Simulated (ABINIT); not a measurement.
The system is YAl3.

```xyz
4
Lattice="4.2400 0.0000 0.0000 0.0000 4.2400 0.0000 0.0000 0.0000 4.2400" Properties=species:S:1:pos:R:3 pbc="T T T"
Y     0.0000    0.0000    0.0000
Al    2.1200    0.0000    2.1200
Al    2.1200    2.1200    0.0000
Al    0.0000    2.1200    2.1200
```

The cell comes from a database or a generator and needn't be the stable form of this composition.

| Quantity | Value |
| --- | --- |
| Program | ABINIT 10.8.3 (patched build) |
| Task | relaxation of cell and atoms |
| Functional | LDA-PZ |
| Potentials or basis | PseudoDojo NC SR LDA v0.4.1 standard |
| Cutoff | 980 eV |
| k mesh | 4 × 4 × 4 |
| Occupations | fermi-dirac, width 0.05 eV |
| Spin | no spin polarisation |

At the start: pressure -2.3 GPa; volume 19.06 Å³/atom.

Task: Where does the relaxation end?

Result: Over 5 steps the energy falls by 5.1 meV/atom and the volume is 18.38 Å³/atom (-3.5 %); space group Pm-3m (No. 221, to 0.05 Å).

Step by step:
```csv
step,energy change (eV),largest force (eV/Å),pressure (GPa),volume (Å³)
1,0.0000,0.0000,-2.27,76.23
2,-0.0069,0.0000,-1.89,75.70
3,-0.0198,0.0000,0.35,73.19
4,-0.0202,0.0000,-0.04,73.57
5,-0.0202,0.0000,0.00,73.54
```

Final structure:
```
CELL_PARAMETERS angstrom
4.18954 0.00000 0.00000
0.00000 4.18954 0.00000
0.00000 0.00000 4.18954
ATOMIC_POSITIONS crystal
Y 0.00000 0.00000 0.00000
Al 0.50000 0.00000 0.50000
Al 0.50000 0.50000 0.00000
Al 0.00000 0.50000 0.50000
```

Caveat: the k mesh is coarse (spacing up to 0.37 Å⁻¹), so the values aren't converged.

Timing: the LDA-PZ cell relaxation behind this (4 atoms in its input) took 1.8 min of wall time on one thread of Arm Neoverse V1. The command was `abinit run.abi > log 2>&1`. The host was shared with other jobs.
